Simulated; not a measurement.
input.yaml

```yaml
crystal:
  lattice:
    - [0.0, 3.183424263, 3.183424263]
    - [3.183424263, 0.0, 3.183424263]
    - [3.183424263, 3.183424263, 0.0]
  atoms:
    - { symbol: Li, position: [0.5, 0.5, 0.5] }
    - { symbol: Li, position: [0.75, 0.75, 0.75] }
    - { symbol: Si, position: [0.25, 0.25, 0.25] }
    - { symbol: Si, position: [0.0, 0.0, 0.0] }
basis:
  ecutwfc: 420
kpoints:
  mp_grid: { grid: [12, 12, 12] }
hamiltonian:
  xc: pbe
scf:
  occupations: { method: gaussian, width: 0.1 }
output:
  forces: true
  stress: true
  eigenvalues: true
  populations: true
```

It can be run as
```bash
dft run input.yaml --threads 1 --pin off --backend cpu --events-out ev --progress --plain --runs-dir out  # memory cap (--max-ram) not shown
```

Computed with DFT PBE, scalar-relativistic, plane waves, PAW.

Part of what the program printed, abridged (final results; tables in files aren't shown):

```
SCF 1 converged in 6 iterations: F = -1680.701107 eV  dr2 = 6.62e-10
SCF converged after 6 iterations
Free energy (F): -1680.701107 eV
Harris-Foulkes:  -1680.701107 eV  (|F-HF|=4.11e-10)
Internal energy: -1680.696068 eV  (E = F + TS)
E sigma→0 (E₀):  -1680.698588 eV
Entropy (-TS):   -0.005039 eV (-1.260 meV/atom)
Fermi energy:    5.677972 eV
--- Per-component energies (eV) ---
  E_band       = -152.649421
  E_kinetic    = 119.780700
  E_local      = -253.999039  (includes V_loc(G=0)·N_el)
  E_nonlocal   = -14.721137
  E_hartree    = 72.405244
  E_xc         = -130.683946
  E_vxc        = -119.489858  (∫ρ·V_xc dr)
  E_paw        = -1066.220823  (= ΣΔE_a)
  E_vpaw       = -29.030581  (= ΣTr[D̂ρ^β])
  E_aug_tail   = 0.000026  (compensation charges beyond the density's cutoff)
  E_ewald      = -407.257092
  E_smearing   = -0.005039  (= −TS)
--- Forces (eV/Å), atoms counted from 1 ---
  atom   1  Li     0.00000000     0.00000000     0.00000000
  atom   2  Li     0.00000000     0.00000000     0.00000000
  atom   3  Si     0.00000000     0.00000000     0.00000000
  atom   4  Si     0.00000000     0.00000000     0.00000000
--- Stress (GPa, compression-positive) ---
       -2.521908       0.000000       0.000000
        0.000000      -2.521908       0.000000
        0.000000       0.000000      -2.521908
  P = ⅓ Tr σ = -2.5219 GPa (-25.219 kbar)
--- Band table (eV; the first three rows and the last of 72) ---
  k-point 0: bands = ["-40.9439", "-40.9058", "-5.0189", "3.6497", "4.4613", "4.4613", "4.4613", "5.5700", "5.5700", "5.5700", "9.7839"]
  k-point 1: bands = ["-40.9434", "-40.9063", "-4.9619", "2.9096", "4.2952", "4.2952", "4.5714", "5.7817", "5.7817", "6.1473", "9.2695"]
  k-point 2: bands = ["-40.9420", "-40.9077", "-4.7939", "1.7920", "4.0047", "4.0047", "4.4661", "6.1291", "6.1291", "7.2427", "8.8097"]
  k-point 71: bands = ["-40.9247", "-40.9247", "-2.2963", "-2.2963", "1.4688", "1.4688", "6.5159", "6.5159", "7.9107", "7.9107", "11.4501"]
--- Löwdin populations: 4 sites ---
  site symbol q [e]
     0     Li      2.3965
     1     Li      2.3965
     2     Si      4.4751
     3     Si      4.4751
  spilling = 0.018340 (of n_electrons = 14.000000)
```

Self-consistency was reached.

Run time: the PBE single point behind this (4 atoms in its input) took 3.8 s of wall time on one thread (processor not recorded). The program was a development build.
